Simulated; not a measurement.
Crystal: ZrO2.

```
Zr O
1.0
     6.63501   -1.99278    0.00000
     6.63501    1.99278    0.00000
    -2.07637    0.00000    6.74435
Zr O
4 8
Cartesian
  10.2928 0.0000 5.3162
  10.2717 0.0000 1.4301
  0.9219 0.0000 5.3142
  0.9009 0.0000 1.4281
  12.2341 0.0000 0.8221
  3.0812 0.0000 5.3331
  10.5184 0.0000 3.3415
  8.0434 0.0000 5.7599
  3.1503 0.0000 0.9845
  0.6752 0.0000 3.4028
  8.1124 0.0000 1.4113
  -1.0404 0.0000 5.9223
```

The cell comes from a database or a generator and needn't be the stable form of this composition.

A run of the program on this cell left the log below. Logs are shortened: lines on timing, memory, paths and dates and some standing lists are left out, and cuts for length are marked.

```text
Warning: RAYON_NUM_THREADS=4 ignored (pool sized by the plan → 4); use --threads N
Zr: projections on atomic orbitals take those of the free atom [Ar 3d10] 4s2 4p6 4d2 5s2, of charge +0.00 (hamiltonian.pseudopotentials.projection_atoms); the dataset's partial waves leave at most 4.4e-6 of an orbital's norm unspanned inside its sphere
O: projections on atomic orbitals take those of the free atom [He] 2s2 2p4, of charge +0.00 (hamiltonian.pseudopotentials.projection_atoms); the dataset's partial waves leave at most 1.9e-8 of an orbital's norm unspanned inside its sphere
Engine: dft, aarch64-unknown-linux-gnu
Pseudopotentials: kind: paw
Pseudopotential: Zr, paw, valence charge 12, recommended cutoff 500 eV (meta_gga), Zr.paw
Pseudopotential: O, paw, valence charge 6, recommended cutoff 500 eV (meta_gga), O.paw
Functional definition: r2SCAN
  parameter k0 = 0.174
  parameter k1 = 0.065
  parameter a1 = 4.9479
[... 57 lines left out ...]
--- Forces (eV/Å), atoms counted from 1 ---
  atom   1  Zr     0.04683648     0.00000000     0.03310091
  atom   2  Zr     0.03902393     0.00000000     0.03769864
  atom   3  Zr    -0.03902393     0.00000000    -0.03769864
  atom   4  Zr    -0.04683648     0.00000000    -0.03310091
  atom   5  O      0.01769343     0.00000000    -0.12663046
  atom   6  O     -0.02804182     0.00000000     0.00929176
  atom   7  O      0.02017021     0.00000000     0.01905366
  atom   8  O      0.04447203     0.00000000     0.08116640
  atom   9  O     -0.04447203     0.00000000    -0.08116640
  atom  10  O     -0.02017021     0.00000000    -0.01905366
  atom  11  O      0.02804182     0.00000000    -0.00929176
  atom  12  O     -0.01769343     0.00000000     0.12663046
  max |Σ_I F_I| component: 2.78e-17 eV/Å
--- Stress (GPa, compression-positive) ---
        2.642926       0.000000       0.026932
        0.000000       3.290858       0.000000
        0.026934       0.000000       2.044455
  P = ⅓ Tr σ = 2.6594 GPa (26.594 kbar)
--- Band table (eV; the first three rows and the last of 24) ---
  k-point 0: bands = ["-42.6901", "-42.6551", "-42.6297", "-42.6229", "-20.5211", "-20.4774", "-20.4602", "-20.2279", "-20.0919", "-20.0344", "-20.0209", "-19.9356", "-19.9299", "-19.9240", "-19.9117", "-19.8762", "-11.5029", "-11.1136", "-10.7247", "-10.6692", "-10.1186", "-10.0622", "-9.4118", "-9.3927", "2.6219", "2.6655", "2.9387", "2.9861", "3.4501", "3.6538", "3.7587", "3.8473", "3.9171", "4.4438", "4.5838", "4.8037", "4.8288", "4.9934", "5.2517", "5.3209", "5.3429", "5.4184", "5.4277", "5.6565", "5.8802", "5.9411", "5.9977", "6.1404", "11.9100", "12.0696", "12.1166", "12.2028", "12.5560", "12.6881", "13.1235", "13.5269", "14.0109", "14.2495", "14.3076", "14.3563"]
  k-point 1: bands = ["-42.6863", "-42.6606", "-42.6312", "-42.6221", "-20.5195", "-20.4704", "-20.3838", "-20.2313", "-20.0883", "-20.0695", "-20.0389", "-19.9695", "-19.9322", "-19.9263", "-19.9226", "-19.8709", "-11.4282", "-11.1190", "-10.7518", "-10.6657", "-10.1020", "-10.0699", "-9.4756", "-9.3764", "2.4759", "2.5954", "2.8405", "2.9886", "3.6211", "3.6520", "3.7196", "3.8355", "4.0878", "4.5596", "4.7669", "4.8390", "4.8590", "4.9118", "4.9933", "5.3068", "5.3545", "5.5241", "5.5773", "5.6874", "5.7451", "5.9477", "5.9528", "5.9946", "11.8116", "12.2840", "12.3472", "12.4497", "12.7183", "12.8289", "13.0839", "13.1579", "13.7894", "13.8553", "14.1515", "14.3474"]
  k-point 2: bands = ["-42.6821", "-42.6542", "-42.6322", "-42.6230", "-20.5050", "-20.4891", "-20.4604", "-20.2562", "-20.1905", "-20.1597", "-20.0338", "-20.0061", "-19.9714", "-19.9269", "-19.9108", "-19.8763", "-11.2415", "-10.8727", "-10.5027", "-10.4724", "-10.0435", "-9.9668", "-9.3993", "-9.3855", "2.5123", "2.7114", "2.8041", "2.9700", "3.0520", "3.4237", "3.5787", "3.8806", "3.9852", "4.2270", "4.3860", "4.6297", "4.7882", "4.9277", "4.9779", "5.2050", "5.3485", "5.3963", "5.5457", "5.6995", "5.7435", "5.9398", "6.1113", "6.2522", "12.0490", "12.1044", "12.2935", "12.5491", "12.7502", "12.9369", "13.0221", "13.4478", "13.5236", "13.6977", "13.7291", "14.0258"]
  k-point 23: bands = ["-42.6730", "-42.6585", "-42.6405", "-42.6229", "-20.4656", "-20.3449", "-20.3159", "-20.2637", "-20.2309", "-20.1866", "-20.1532", "-20.0651", "-19.9820", "-19.9564", "-19.9346", "-19.9238", "-11.0263", "-10.8448", "-10.4266", "-10.3739", "-10.2590", "-10.0747", "-9.4632", "-9.3904", "2.4739", "2.7194", "2.7684", "2.8809", "3.0083", "3.1469", "3.3933", "3.8697", "4.0739", "4.5145", "4.5541", "4.7029", "4.8663", "4.9141", "5.1307", "5.1384", "5.3394", "5.5487", "5.5715", "5.6043", "5.6813", "5.8609", "6.0727", "6.3111", "12.2090", "12.4481", "12.4617", "12.6631", "12.7841", "13.0273", "13.1121", "13.2815", "13.4487", "13.6596", "13.7794", "13.9125"]
Occupation matrices written to <dir>
```

Question: Write the input and the command behind it.

Answer: Single point with r2SCAN+U, no spin polarisation. The files as run (others can give the same):

input.yaml
```yaml
crystal:
  lattice:
    - [6.6350096902, -1.9927788869, 0.0]
    - [6.6350096902, 1.9927788869, 0.0]
    - [-2.0763673399, 0.0, 6.7443524632]
  atoms:
    - { symbol: Zr, position: [0.89897747, 0.89897747, 0.78825002] }
    - { symbol: Zr, position: [0.80723488, 0.80723488, 0.21204798] }
    - { symbol: Zr, position: [0.19276512, 0.19276512, 0.78795202] }
    - { symbol: Zr, position: [0.10102253, 0.10102253, 0.21174998] }
    - { symbol: O, position: [0.94100373, 0.94100373, 0.12188958] }
    - { symbol: O, position: [0.35592178, 0.35592178, 0.79074856] }
    - { symbol: O, position: [0.8701711, 0.8701711, 0.49545385] }
    - { symbol: O, position: [0.73976128, 0.73976128, 0.85403221] }
    - { symbol: O, position: [0.26023872, 0.26023872, 0.14596779] }
    - { symbol: O, position: [0.1298289, 0.1298289, 0.50454615] }
    - { symbol: O, position: [0.64407822, 0.64407822, 0.20925144] }
    - { symbol: O, position: [0.05899627, 0.05899627, 0.87811042] }
hamiltonian:
  xc: r2scan
  pseudopotentials: { kind: paw }
  hubbard: { sites: [{ species: Zr, l: d, u_eff: 3.0 }] }
kpoints:
  mp_grid: { grid: [5, 5, 3] }
scf:
  occupations: { method: fermi_dirac, width: 0.05 }
output:
  forces: true
  stress: true
  eigenvalues: true
  write_density: true
  write_potential: true
  elf: true
  volumetric_format: npy
```

Potentials or basis: built-in PAW.
The run is started by
```console
$ dft run input.yaml --threads 4 --pin off --max-ram 11264MiB --backend cpu --events-out ev --progress --plain --runs-dir out
```

Caveat: odd divisions of the mesh miss points on the zone boundary, where band edges often lie, so the gap on the mesh can be too wide; the PAW data sets come from PBE, with cores solved anew for the run's functional, which leaves a small shift of forces and pressure.

Timing: a run of the r2SCAN+U single point behind this (12 atoms in its input) took 16 s on 4 threads of Arm Neoverse V1, with a peak memory of 1.6 GiB. The host was shared with other jobs. The program was a development build.
